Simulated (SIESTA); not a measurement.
## SnIr: equation of state with LDA

SnIr:

```
Ir Sn
1.0
     3.98000    0.00000    0.00000
    -1.99000    3.44678    0.00000
     0.00000    0.00000    5.55600
Ir Sn
2 2
Direct
  0.00000 0.00000 0.50000
  0.00000 0.00000 0.00000
  0.66667 0.33333 0.75000
  0.33333 0.66667 0.25000
```

```
Program             : SIESTA 5.4.2
Task                : equation of state
Functional          : LDA
Potentials or basis : PseudoDojo 0.4 standard (LDA files)
Basis               : DZP (energy shift 0.003 Ry; two zetas on semicore shells)
Grid cutoff         : 800 Ry
Energy shift        : 0.003 Ry
k mesh              : 8 × 8 × 5
Occupations         : fermi-dirac, width 0.05 eV
Spin                : no spin polarisation
```

The equilibrium volume is 19.11 Å³/atom and the bulk modulus at fixed shape and positions is 188 GPa. The pressure derivative of the bulk modulus is 4.8.

Energy against volume, from the lowest point:
```
volume (Å³/atom)  energy (meV/atom)
          17.911              50.17
          18.292              22.45
          18.673               6.10
          19.055               0.00
          19.436               2.96
          19.817              14.01
          20.198              32.24
```

All runs of the series together: 14 min on 1 thread of Arm Neoverse V1, with other jobs on the host.

Caveat: short orbitals over semicore shells can move pressures by several GPa; the valence orbitals were made in a potential fitted to the semicore shell under them, which widens gaps by tenths of an eV or more; the cell was scaled at fixed shape and fractional positions, which overstates the stiffness of a crystal with free parameters, most of all of layers and chains; the basis of atomic orbitals isn't converged, which shifts pressures, moduli and gaps. Spin-orbit coupling is left out, which matters for the levels of Ir.
